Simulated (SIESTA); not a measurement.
Crystal: FeI2.

```
I Fe
1.0
     4.04000    0.00000    0.00000
    -2.02000    3.49874    0.00000
     0.00000    0.00000    6.75000
I Fe
2 1
Direct
  0.66667 0.33333 0.75000
  0.33333 0.66667 0.25000
  0.00000 0.00000 0.00000
```

- Program: SIESTA 5.4.2
- Task: relaxation of cell and atoms
- Functional: vdW-DF-cx
- Potentials or basis: PseudoDojo 0.4 standard (PBE files)
- Basis: DZP (energy shift 0.002 Ry)
- Grid cutoff: 800 Ry
- Energy shift: 0.002 Ry
- k mesh: 8 × 8 × 4
- Occupations: fermi-dirac, width 0.05 eV
- Spin: collinear spin, ferromagnetic start
- Starting moments: [0.0, 0.0, 3.0] μB

At the start: pressure -2.8 GPa; volume 31.80 Å³/atom.

**Question.** Where does the relaxation end?

**Answer.** Over 7 steps the energy falls by 24.0 meV/atom and the volume is 30.02 Å³/atom (-5.6 %); space group P-3m1 (No. 164, to 0.05 Å); moment 4.00 μB per cell.

The path:
| step | energy change (eV) | largest force (eV/Å) | pressure (GPa) | volume (Å³) |
| --- | --- | --- | --- | --- |
| 1 | 0.0000 | 0.5105 | -2.76 | 95.41 |
| 2 | -0.0195 | 0.4301 | -2.39 | 94.67 |
| 3 | -0.0697 | 0.0897 | 0.04 | 90.50 |
| 4 | -0.0700 | 0.0426 | -0.16 | 90.78 |
| 5 | -0.0702 | 0.0321 | -0.18 | 90.77 |
| 6 | -0.0715 | 0.0135 | -0.19 | 90.40 |
| 7 | -0.0720 | 0.0144 | -0.08 | 90.06 |

Final structure:
```
I Fe
1.0
     3.95506    0.00000    0.00000
    -1.97753    3.42518    0.00000
     0.00000    0.00000    6.64809
I Fe
2 1
Direct
  0.66667 0.33333 0.75491
  0.33333 0.66667 0.24509
  0.00000 0.00000 0.00000
```

Caveat: semicore shells carry a single zeta, which can move pressures by several GPa and volumes by a few percent; the potentials were made for another functional, which shifts forces and pressure; the basis of atomic orbitals isn't converged, which shifts pressures, moduli and gaps.

Cost: the vdW-DF-cx cell relaxation behind this (3 atoms in its input) took 13 min (wall time) on one thread of Arm Neoverse V1. The host was shared, so the time is rough.
